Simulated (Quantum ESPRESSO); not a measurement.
The system is TlBr.

```
Tl Br
1.0
     3.98000    0.00000    0.00000
     0.00000    3.98000    0.00000
     0.00000    0.00000    3.98000
Tl Br
1 1
Direct
  0.00000 0.00000 0.00000
  0.50000 0.50000 0.50000
```

* Program: Quantum ESPRESSO 7.5
* Task: phonons and Raman activities
* Functional: PBEsol
* Potentials or basis: GBRV 1.5 PBEsol
* Cutoff: 612 eV
* Density cutoff: 4898 eV
* k mesh: 4 × 4 × 4, shifted
* Occupations: fermi-dirac, width 0.05 eV
* Spin: no spin polarisation
* Mixing beta: 0.5
* Most SCF iterations: 120
* SCF threshold: 4e-10 Ry

The cell and the atoms were relaxed first, to 29.92 Å³/atom (a = 3.912 Å, b = 3.912 Å, c = 3.912 Å, α = 90.00°, β = 90.00°, γ = 90.00°), and the response was taken there.

The first run showed a gap, so the response started from a second, tighter run with fixed occupations.

How polar is the lattice: what are the Born charges, the two dielectric constants and the LO-TO splitting?

Born charges ±2.14 e; dielectric constants 6.43 (electrons alone) and 46.42 (static); transverse and longitudinal modes at 40 and 109 cm⁻¹.

The Quantum ESPRESSO run behind this (2 atoms in its input) took 6.1 min of wall time on one thread of Arm Neoverse V2. The host was shared with other jobs.
